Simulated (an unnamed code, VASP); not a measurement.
This is a calculation of SiC (Moissanite 3C) for VASP 6.6.1. 

The input INCAR:

```
ALGO = Fast
EDIFF = 1E-6
ENCUT = 520
GGA = PE
ISIF = 2
ISMEAR = 0
LASPH = T
LCHARG = T
LELF = T
LREAL = F
LVHAR = T
LWAVE = F
NELM = 80
PREC = Accurate
SIGMA = 0.016
```

File KPOINTS:

```
k-points
0
Gamma
  10 10 10
```

Contents of POSCAR:

```
SiC
1.0
    0.0000000000      2.1790000000      2.1790000000
    2.1790000000      0.0000000000      2.1790000000
    2.1790000000      2.1790000000      0.0000000000
Si C
1 1
Direct
    0.0000000000      0.0000000000      0.0000000000
    0.7500000000      0.7500000000      0.7500000000
```

Potentials or basis: VASP PAW PBE potentials, release 64 (Si, C).

The run is started by

```sh
$ cat potpaw_PBE.64/Si/POTCAR potpaw_PBE.64/C/POTCAR > POTCAR
$ mpirun -np 1 vasp_std > vasp.out
```

Question: Set up the same calculation for the unnamed code. Potentials or basis there: all-electron LAPW, scalar-relativistic.

Answer: As run (cutoffs and basis follow the program's own potentials, and thresholds, step limits or extra output files can differ):

The input input.yaml:

```yaml
crystal:
  lattice:
    - [0.0, 2.179, 2.179]
    - [2.179, 0.0, 2.179]
    - [2.179, 2.179, 0.0]
  atoms:
    - { symbol: Si, position: [0.0, 0.0, 0.0] }
    - { symbol: C, position: [0.75, 0.75, 0.75] }
kpoints:
  mp_grid: { grid: [10, 10, 10] }
scf:
  occupations: { method: gaussian, width: 0.016 }
hamiltonian:
  xc: pbe
  pseudopotentials: { kind: all_electron, lapw: { basis_error: 0.001 } }
output:
  forces: true
  stress: true
  eigenvalues: true
```

Potentials or basis: all-electron LAPW, scalar-relativistic.

Launch:

```sh
$ dft run input.yaml --threads 1 --pin off --max-ram 3072MiB --backend cpu --events-out ev --progress --plain --runs-dir out
```

Both were run:

|  | VASP | unnamed code |
| --- | --- | --- |
| Pressure | 3.2 GPa | 3.3 GPa |

Where the unnamed code's input types no cutoff or centring, it takes its own default and a Γ-centred mesh.

Pressure is positive in compression.

Run times:

|  | VASP | unnamed code |
| --- | --- | --- |
| wall time | not given | 14 s |
| run on | 1 core | 1 thread |
| processor | Intel Xeon 6975P-C (Granite Rapids) | Intel Xeon at 2.5 GHz (Skylake/Cascade Lake) |
| launch command | `mpirun -np 1 vasp_std > vasp.out` | `dft run input.yaml --threads 1 --pin off --max-ram 3072MiB --backend cpu --events-out ev --progress --plain --runs-dir out` |

Each run was timed once on a shared host, so it is rough. A run may also have computed things that aren't shown. The unnamed code was a development build. These times show the scale of the cost.
